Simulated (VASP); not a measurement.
# CdS (P6_3mc) in VASP: notebook, part 2 of 2

VASP 6.6.1. The steps go on from the part before.

**4. Relaxation of cell and atoms, PBEsol**

INCAR

```
PREC = Accurate ; ENCUT = 600
EDIFF = 1E-7 ; ISMEAR = 0
SIGMA = 0.03 ; LREAL = False
LASPH = True ; NELM = 80
ALGO = Normal ; ISIF = 3
LWAVE = False ; LCHARG = False
GGA = PS ; IBRION = 2
NSW = 90 ; EDIFFG = -0.005
KPAR = 4
```

KPOINTS

```
regular mesh
0
Gamma
  9 9 4
```

POSCAR

```
CdS                                     
1.0
    4.1291875703      0.0000000000      0.0000000000
   -2.0645937852      3.5759813371     -0.0000000000
    0.0000000000      0.0000000000      6.7319037957
  Cd              S             
     2     2
Direct
     0.3333333300000021    0.6666666699999979    0.9995462563355958
     0.6666666699999979    0.3333333300000021    0.4995462563355957
     0.3333333300000021    0.6666666699999979    0.3754537436644043
     0.6666666699999979    0.3333333300000021    0.8754537436644042
```

Potentials or basis: VASP PAW PBE potentials, release 64 (Cd, S).

Run with:

```console
$ cat potpaw_PBE.64/Cd/POTCAR potpaw_PBE.64/S/POTCAR > POTCAR
$ mpirun -np 4 vasp_std > vasp.out
```

OUTCAR:

```text
PREC = Accurate
   ENCUT = 600
   EDIFF = 1E-7
   ISMEAR = 0
   LREAL = False
   LASPH = True
   NELM = 80
   ISIF = 3
   GGA = PS
   IBRION = 2
   NSW = 90
   EDIFFG = -0.005

 ion  position               nearest neighbor table
   1  0.333  0.667  1.000-   4 2.53   4 2.53   4 2.53   3 2.53
   2  0.667  0.333  0.500-   3 2.53   3 2.53   3 2.53   4 2.53
   3  0.333  0.667  0.375-   2 2.53   2 2.53   2 2.53   1 2.53
   4  0.667  0.333  0.875-   1 2.53   1 2.53   1 2.53   2 2.53

  LATTYP: Found a hexagonal cell.
 ALAT       =     4.1291875703
 C/A-ratio  =     1.6303216265

  Lattice vectors:

 A1 = (   4.1291875703,   0.0000000000,   0.0000000000)
 A2 = (  -2.0645937852,   3.5759813371,   0.0000000000)
 A3 = (   0.0000000000,   0.0000000000,   6.7319037957)

Analysis of symmetry for initial positions (statically):
=====================================================================
 Subroutine PRICEL returns:
 Original cell was already a primitive cell.

 Routine SETGRP: Setting up the symmetry group for a
 hexagonal supercell.

 Subroutine GETGRP returns: Found 12 space group operations
 (whereof  6 operations were pure point group operations)
 out of a pool of 24 trial point group operations.

The static configuration has the point symmetry C_3v.
 The point group associated with its full space group is C_6v.

Analysis of symmetry for dynamics (positions and initial velocities):
=====================================================================
 Subroutine PRICEL returns:
 Original cell was already a primitive cell.

 Routine SETGRP: Setting up the symmetry group for a
 hexagonal supercell.

 Subroutine GETGRP returns: Found 12 space group operations
 (whereof  6 operations were pure point group operations)
 out of a pool of 24 trial point group operations.

The dynamic configuration has the point symmetry C_3v.
[... 130 lines left out ...]
   LHFCALC =     F    Hartree Fock is set to
   AEXX    =    0.0000 exact exchange contribution
   IVDW    =     0    specifies the selected vdW correction
   LEPSILON=     F    determine dielectric tensor
   LRPA    =     F    only Hartree local field effects (RPA)
 conjugate gradient relaxation of ions
 non-spin polarized calculation
 Gauss-broadening in eV      SIGMA  =   0.03
  energy-cutoff  :      600.00
  volume of cell :       99.40
 maximum number of plane-waves:      3357
 NGX is ok and might be reduce to    36
   NGX = 17   NGY = 17   NGZ = 27

--------------------------------------- Ionic step        1  -------------------------------------------

 number of electron      36.0000004 magnetization

 Free energy of the ion-electron system (eV)
  ---------------------------------------------------
  ext. energy  EPLUGINS =         0.00000000
  ---------------------------------------------------
  free energy    TOTEN  =       -13.63390331 eV

  energy without entropy =      -13.63390331  energy(sigma->0) =      -13.63390331

------------------------ aborting loop because EDIFF is reached ----------------------------------------

  FORCE on cell =-STRESS in cart. coord.  units (eV):
  Direction    XX          YY          ZZ          XY          YZ          ZX
  --------------------------------------------------------------------------------------
  -------------------------------------------------------------------------------------
  Total        0.0189013      0.0189013     -0.0139401     -0.0000000      0.0000000      0.0000000
  in kB        0.3046517      0.3046517     -0.2246879     -0.0000000      0.0000000      0.0000000
  external PRESSURE =       0.1282052 kB  Pullay stress =       0.0000000 kB
[... 139 lines left out ...]
--------------------------------------- Ionic step        5  -------------------------------------------

 number of electron      36.0000004 magnetization

 Free energy of the ion-electron system (eV)
  ---------------------------------------------------
  ext. energy  EPLUGINS =         0.00000000
  ---------------------------------------------------
  free energy    TOTEN  =       -13.63394220 eV

  energy without entropy =      -13.63394220  energy(sigma->0) =      -13.63394220

 E-fermi :   1.3702     XC(G=0):  -9.3621

 val. band max:        1.1952936341   @ k =   0.0000   0.0000   0.0000
 cond. band min:       2.2787462169   @ k =   0.0000   0.0000   0.0000
 fundamental gap:      1.0834525828
 Fermi energy:         1.3701655323

 k-point     1 :       0.0000    0.0000    0.0000
  band No.  band energies     occupation
      1     -11.1823      2.00000
      2     -10.7385      2.00000
      3      -6.5083      2.00000
      4      -6.5003      2.00000
      5      -6.5003      2.00000
      6      -6.4151      2.00000
[... 589 lines left out ...]
     21       6.1444      0.00000
     22       7.8587      0.00000

 [... further k-points ...]

------------------------ aborting loop because EDIFF is reached ----------------------------------------

  FORCE on cell =-STRESS in cart. coord.  units (eV):
  Direction    XX          YY          ZZ          XY          YZ          ZX
  --------------------------------------------------------------------------------------
  -------------------------------------------------------------------------------------
  Total        0.0011907      0.0011907      0.0067647     -0.0000000      0.0000000      0.0000000
  in kB        0.0191907      0.0191907      0.1090313     -0.0000000      0.0000000      0.0000000
  external PRESSURE =       0.0491376 kB  Pullay stress =       0.0000000 kB
[... 19 lines left out ...]
  FREE ENERGIE OF THE ION-ELECTRON SYSTEM (eV)
  ---------------------------------------------------
  free  energy   TOTEN  =       -13.6339421958 eV

  energy  without entropy=      -13.6339421958  energy(sigma->0) =      -13.63394220

 reached required accuracy - stopping structural energy minimisation
```

OSZICAR:

```text
N       E                     dE             d eps       ncg     rms          rms(c)
DAV:   1     0.271238372087E+03    0.27124E+03   -0.19342E+04  1584   0.169E+03
DAV:   2     0.163945924841E+01   -0.26960E+03   -0.26342E+03  1734   0.380E+02
DAV:   3    -0.144338476318E+02   -0.16073E+02   -0.16016E+02  1938   0.915E+01
DAV:   4    -0.146271028337E+02   -0.19326E+00   -0.19314E+00  1818   0.996E+00
[... 41 lines left out ...]
DAV:   3    -0.136339457653E+02    0.20516E-04   -0.39902E-05  1830   0.556E-02    0.218E-02
DAV:   4    -0.136339420809E+02    0.36844E-05   -0.67792E-06  1914   0.236E-02    0.488E-03
DAV:   5    -0.136339420454E+02    0.35503E-07   -0.13387E-06  1872   0.131E-02    0.275E-03
DAV:   6    -0.136339421748E+02   -0.12945E-06   -0.15358E-07   804   0.409E-03    0.106E-03
DAV:   7    -0.136339421958E+02   -0.20945E-07   -0.12163E-08   792   0.927E-04
   5 F= -.13633942E+02 E0= -.13633942E+02  d E =-.223092E-04
```

CONTCAR:

```text
CdS
   1.00000000000000
     4.1314642994802613   -0.0000000000000319    0.0000000000000000
    -2.0657321497901857    3.5779530424146531   -0.0000000000000000
    -0.0000000000000000    0.0000000000000000    6.7246185130230920
  Cd              S
     2     2
Direct
     0.3333333300000021    0.6666666699999979    0.9993193371701267
     0.6666666699999979    0.3333333300000021    0.4993193371701266
     0.3333333300000021    0.6666666699999979    0.3756806628298734
     0.6666666699999979    0.3333333300000021    0.8756806628298733

  0.00000000E+00  0.00000000E+00  0.00000000E+00
  0.00000000E+00  0.00000000E+00  0.00000000E+00
  0.00000000E+00  0.00000000E+00  0.00000000E+00
  0.00000000E+00  0.00000000E+00  0.00000000E+00
```

It took 42 s on 4 MPI ranks of Intel Xeon 6975P-C (Granite Rapids), shared host; peak memory 0.3 GiB.

Results:

```yaml
Free_energy: -13.6339 eV
Energy_gained_by_relaxing: 0.0 meV/atom
Ionic_steps: 5
Pressure_after_relaxing: 0.0 GPa
Band_gap_on_the_k_mesh: 1.08 eV, direct
```

Forces in eV/Å, atoms in the order of the input:
```
Cd   0.000  0.000 -0.003
Cd   0.000  0.000 -0.003
S    0.000  0.000  0.003
S    0.000  0.000  0.003
```

Final structure:
```
Cd S
1.0
     4.13146    0.00000    0.00000
    -2.06573    3.57795    0.00000
     0.00000    0.00000    6.72462
Cd S
2 2
Direct
  0.33333 0.66667 0.99932
  0.66667 0.33333 0.49932
  0.33333 0.66667 0.37568
  0.66667 0.33333 0.87568
```

Levels at points of the mesh, in eV from the valence-band top:
| k point | band 16 | band 17 | band 18 | band 19 | band 20 | band 21 |
| --- | --- | --- | --- | --- | --- | --- |
| (0.00, 0.00, 0.00) | -0.05 | 0.00 | 0.00 | 1.08 | 2.68 | 6.38 |
| (0.00, 0.00, 0.50) | -0.40 | -0.40 | -0.40 | 2.75 | 2.75 | 6.07 |

Caveat: the PAW data sets were made with another functional, which shifts forces and pressure a little. Expect the measured gap to be larger: semilocal functionals such as PBEsol lack the derivative discontinuity.

**5. Relaxation of cell and atoms, PBEsol**

This run uses another cell than the first one, of 25.12 Å³/atom, 1.011 times its volume.

INCAR

```
PREC = Accurate ; ENCUT = 600
EDIFF = 1E-6 ; ISMEAR = 0
SIGMA = 0.03 ; LREAL = F
LASPH = T ; NELM = 80
ALGO = Normal ; ISIF = 3
LWAVE = F ; LCHARG = F
GGA = PS ; IBRION = 2
NSW = 90 ; EDIFFG = -0.01
```

KPOINTS is that of step 4.

POSCAR

```
CdS
1.0
    4.1500000000      0.0000000000      0.0000000000
   -2.0750000000      3.5940054300      0.0000000000
    0.0000000000      0.0000000000      6.7370000000
Cd S
2 2
Direct
    0.3333333300      0.6666666700      0.0000000000
    0.6666666700      0.3333333300      0.5000000000
    0.3333333300      0.6666666700      0.3750000000
    0.6666666700      0.3333333300      0.8750000000
```

Potentials or basis: VASP PAW PBE potentials, release 64 (Cd, S).

Run with:

```console
$ cat potpaw_PBE.64/Cd/POTCAR potpaw_PBE.64/S/POTCAR > POTCAR
$ mpirun -np 1 vasp_std > vasp.out
```

OUTCAR:

```text
PREC = Accurate
   ENCUT = 600
   EDIFF = 1E-6
   ISMEAR = 0
   LREAL = F
   LASPH = T
   NELM = 80
   ISIF = 3
   GGA = PS
   IBRION = 2
   NSW = 90
   EDIFFG = -0.01

 ion  position               nearest neighbor table
   1  0.333  0.667  0.000-   3 2.53   4 2.54   4 2.54   4 2.54
   2  0.667  0.333  0.500-   4 2.53   3 2.54   3 2.54   3 2.54
   3  0.333  0.667  0.375-   1 2.53   2 2.54   2 2.54   2 2.54
   4  0.667  0.333  0.875-   2 2.53   1 2.54   1 2.54   1 2.54

  LATTYP: Found a hexagonal cell.
 ALAT       =     4.1500000000
 C/A-ratio  =     1.6233734940

  Lattice vectors:

 A1 = (   4.1500000000,   0.0000000000,   0.0000000000)
 A2 = (  -2.0750000000,   3.5940054300,   0.0000000000)
 A3 = (   0.0000000000,   0.0000000000,   6.7370000000)

Analysis of symmetry for initial positions (statically):
=====================================================================
 Subroutine PRICEL returns:
 Original cell was already a primitive cell.

 Routine SETGRP: Setting up the symmetry group for a
 hexagonal supercell.

[... 180 lines left out ...]
  Direction    XX          YY          ZZ          XY          YZ          ZX
  --------------------------------------------------------------------------------------
  -------------------------------------------------------------------------------------
  Total       -0.4391270     -0.4391270     -0.0662362      0.0000000      0.0000000      0.0000000
  in kB       -7.0017615     -7.0017615     -1.0561191      0.0000000      0.0000000      0.0000000
  external PRESSURE =      -5.0198807 kB  Pullay stress =       0.0000000 kB
[... 63 lines left out ...]
--------------------------------------- Ionic step        3  -------------------------------------------

 number of electron      36.0000004 magnetization

 Free energy of the ion-electron system (eV)
  ---------------------------------------------------
  ext. energy  EPLUGINS =         0.00000000
  ---------------------------------------------------
  free energy    TOTEN  =       -13.63428952 eV

  energy without entropy =      -13.63428952  energy(sigma->0) =      -13.63428952

 E-fermi :   1.3712     XC(G=0):  -9.3624

 val. band max:        1.1975654643   @ k =   0.0000   0.0000   0.0000
 cond. band min:       2.2778344104   @ k =   0.0000   0.0000   0.0000
 fundamental gap:      1.0802689461
 Fermi energy:         1.3711853958

 k-point     1 :       0.0000    0.0000    0.0000
  band No.  band energies     occupation
      1     -11.1822      2.00000
      2     -10.7392      2.00000
      3      -6.5097      2.00000
      4      -6.4997      2.00000
      5      -6.4997      2.00000
      6      -6.4143      2.00000
[... 589 lines left out ...]
     21       6.1347      0.00000
     22       7.8644      0.00000

 [... further k-points ...]

------------------------ aborting loop because EDIFF is reached ----------------------------------------

  FORCE on cell =-STRESS in cart. coord.  units (eV):
  Direction    XX          YY          ZZ          XY          YZ          ZX
  --------------------------------------------------------------------------------------
  -------------------------------------------------------------------------------------
  Total        0.0092681      0.0092681     -0.0243854      0.0000000      0.0000000      0.0000000
  in kB        0.1493846      0.1493846     -0.3930455      0.0000000      0.0000000      0.0000000
  external PRESSURE =      -0.0314255 kB  Pullay stress =       0.0000000 kB
[... 19 lines left out ...]
  FREE ENERGIE OF THE ION-ELECTRON SYSTEM (eV)
  ---------------------------------------------------
  free  energy   TOTEN  =       -13.6342895227 eV

  energy  without entropy=      -13.6342895227  energy(sigma->0) =      -13.63428952

 reached required accuracy - stopping structural energy minimisation
```

OSZICAR:

```text
N       E                     dE             d eps       ncg     rms          rms(c)
DAV:   1     0.271572991689E+03    0.27157E+03   -0.19195E+04  1584   0.168E+03
DAV:   2     0.117913164531E+01   -0.27039E+03   -0.26317E+03  1758   0.379E+02
DAV:   3    -0.144456662581E+02   -0.15625E+02   -0.15572E+02  1950   0.905E+01
[... 20 lines left out ...]
DAV:   1    -0.136344218683E+02   -0.14681E-03   -0.39326E-03  1650   0.638E-01    0.872E-02
DAV:   2    -0.136343075556E+02    0.11431E-03   -0.36263E-04  1782   0.242E-01    0.308E-02
DAV:   3    -0.136342940473E+02    0.13508E-04   -0.36916E-05  1770   0.545E-02    0.256E-02
DAV:   4    -0.136342901073E+02    0.39400E-05   -0.35640E-06  1534   0.159E-02    0.387E-03
DAV:   5    -0.136342895227E+02    0.58460E-06   -0.12411E-06   810   0.141E-02
   3 F= -.13634290E+02 E0= -.13634290E+02  d E =-.317587E-02
```

CONTCAR:

```text
CdS
   1.00000000000000
     4.1291875706133299    0.0000000000000000    0.0000000000000000
    -2.0645937853066649    3.5759813373720615   -0.0000000000000000
     0.0000000000000000    0.0000000000000000    6.7319037959347430
  Cd              S
     2     2
Direct
     0.3333333300000021    0.6666666699999979    0.9995462563657227
     0.6666666699999979    0.3333333300000021    0.4995462563657228
     0.3333333300000021    0.6666666699999979    0.3754537436342772
     0.6666666699999979    0.3333333300000021    0.8754537436342773

  0.00000000E+00  0.00000000E+00  0.00000000E+00
  0.00000000E+00  0.00000000E+00  0.00000000E+00
  0.00000000E+00  0.00000000E+00  0.00000000E+00
  0.00000000E+00  0.00000000E+00  0.00000000E+00
```

It took 67 s on 1 thread of Intel Xeon 6975P-C (Granite Rapids), shared host; peak memory 0.31 GiB.

Results:

```
Free energy                            : -13.6343 eV
Relaxed volume                         : 24.85 Å³/atom
Relaxed cell                           : a = 4.129 Å, b = 4.129 Å, c = 6.732 Å, α = 90.00°, β = 90.00°, γ = 120.00°
Space group after relaxing (to 0.05 Å) : P6_3mc (No. 186)
Energy gained by relaxing              : 0.8 meV/atom
Ionic steps                            : 3
Pressure after relaxing                : 0.0 GPa
Largest force after relaxing           : 0.005 eV/Å
Band gap on the k mesh                 : 1.08 eV, direct
```

Forces on the atoms (eV/Å):
```
Cd   0.000  0.000 -0.005
Cd   0.000  0.000 -0.005
S    0.000  0.000  0.005
S    0.000  0.000  0.005
```

Step by step:
| step | energy change (eV) | largest force (eV/Å) | pressure (GPa) | volume (Å³) |
| --- | --- | --- | --- | --- |
| 1 | 0.0000 | 0.0669 | -0.50 | 100.48 |
| 2 | -0.0032 | 0.0018 | 0.05 | 99.34 |
| 3 | -0.0032 | 0.0054 | 0.00 | 99.40 |

Final structure:
```xyz
4
Lattice="4.1292 0.0000 0.0000 -2.0646 3.5760 0.0000 0.0000 0.0000 6.7319" Properties=species:S:1:pos:R:3 pbc="T T T"
Cd    0.0000    2.3840    6.7288
Cd    2.0646    1.1920    3.3629
S     0.0000    2.3840    2.5275
S     2.0646    1.1920    5.8935
```

Caveat: the PAW data sets were made with another functional, which shifts forces and pressure a little. As with any semilocal functional, this PBEsol gap is likely too small.
